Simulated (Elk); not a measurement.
TiNi: levels along high-symmetry lines

```yaml
crystal:
  lattice:
    - [3.01500, 0.00000, 0.00000]
    - [0.00000, 3.01500, 0.00000]
    - [0.00000, 0.00000, 3.01500]
  atoms:
    - { symbol: Ti, position: [0.50000, 0.50000, 0.50000] }
    - { symbol: Ni, position: [0.00000, 0.00000, 0.00000] }
```

Atom numbers follow the list: Ti1, Ni2.

The geometry is COD entry 1100132, unchecked; take it as a test cell.

All numbers below come from Elk 11.2.3 with local patches, DFT, PBE, all-electron APW+lo, Dirac cores, scalar-relativistic bands.

The runs use a Γ-centred 11×11×11 k mesh, Fermi–Dirac smearing of 0.0816 eV, R·Kmax = 8 on the mean sphere radius, lmax = 10, spin-polarised from start moments Ni2 up (the moments died away, and the run ended non-magnetic); no run of a second program bears this one out, and levels, gaps and moments can depend on Elk's basis and start.

Points in fractions of the reciprocal vectors of this cell: Γ (0, 0, 0), X (0, 0.5, 0), M (0.5, 0.5, 0), R (0.5, 0.5, 0.5). The path joins them by straight lines in the order Γ–X–M–Γ–R–X–R–M; legs that retrace an earlier one aren't tabulated. Energies are in eV from the Fermi level.

(1) Is there a gap?

(2) List the levels between -20 and 10 eV at the symmetry points.

## Answers

(1) none: bands cross the Fermi level, a metal.

(2) 
Γ: -7.73, -3.75 (×2), -1.91 (×3), 0.45 (×2), 2.53 (×3), 8.53 (×3)
X: -4.26, -3.78, -2.64, -2.01 (×2), -1.60, -0.68, -0.59, 0.64 (×2), 2.19, 3.70
M: -4.38, -3.80, -2.65 (×2), -1.22, -0.71, 0.43 (×2), 0.91, 2.24 (×2), 2.98, 7.61, 8.30
R: -2.74 (×3), -2.08 (×3), -1.20 (×2), 3.05 (×2), 6.01, 7.81 (×3), 9.35 (×3)

The Elk run behind this (2 atoms in its input) took 6.7 min (wall time) on one thread of Arm Neoverse N1. The command was `OMP_NUM_THREADS=1 elk`. The host was shared with other jobs.
